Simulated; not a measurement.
Runs of the program on LuSb. Symmetry: Fm-3m, No. 225, cubic system. Conventional cell: a = 6.079 Å, b = 6.079 Å, c = 6.079 Å, α = 90.00°, β = 90.00°, γ = 90.00°. Around Lu (site symmetry m-3m) lie 6 Sb at 3.04 Å. Around Sb (site symmetry m-3m) lie 6 Lu at 3.04 Å. The cell is a database's computed one.

```csv
task,level,potentials or basis,cell,k mesh,cutoff (eV),basis error allowed,pressure (GPa),V0 of scaled cells (Å³/atom),relaxed volume (Å³/atom),B0 (GPa)
equation of state,r2SCAN,"all-electron LAPW, scalar-relativistic",as given,8 × 8 × 8,-,0.001 eV/atom,-,28.03,-,66
relaxation of cell and atoms,PBEsol,"all-electron LAPW, scalar-relativistic",relaxed,8 × 8 × 8,-,0.001 eV/atom,0.0,-,26.99,-
band structure,BLYP,"all-electron LAPW, scalar-relativistic",as given,8 × 8 × 8,221,0.001 eV/atom,3.7,-,-,-
equation of state,PBEsol,"all-electron LAPW, scalar-relativistic",as given,8 × 8 × 8,-,0.0005 eV/atom,-,26.99,-,68
single point,PBEsol,all-electron PAW datasets made for the crystal,as given,6 × 6 × 6,340,-,-2.5,-,-,-
relaxation of cell and atoms,BLYP+D4,"all-electron LAPW, scalar-relativistic",relaxed,8 × 8 × 8,-,0.001 eV/atom,0.0,-,27.93,-
band structure,r2SCAN,"all-electron LAPW, scalar-relativistic",as given,8 × 8 × 8,221,0.001 eV/atom,(a),-,-,-
relaxation of cell and atoms,PBEsol+D3(BJ),"all-electron LAPW, scalar-relativistic",relaxed,8 × 8 × 8,-,0.001 eV/atom,0.0,-,(b),-
```

Alike in all rows: no spin polarisation; smearing fermi-dirac 0.05 eV.

Task: Estimate the missing entries.

Result: (a) -0.1; (b) 25.88.

Caveats: the k mesh is thin for a metal, which can move the energy by tens of meV per atom (some runs).

Not every run made on this cell is shown here.

Time and hardware: 8 timed runs behind this (inputs of 2 atoms) took 2.7 to 93 s of wall time each (median 34 s), on 1 to 2 threads of various AMD EPYC, Arm Neoverse and Intel Xeon processors. For example: PBEsol single point, 2.7 s on 2 threads; r2SCAN band structure, 26 s on one thread; r2SCAN equation of state, 40 s on one thread; PBEsol equation of state, 93 s on one thread. This isn't a like-for-like benchmark. The hosts were shared with other jobs. The program was a development build.
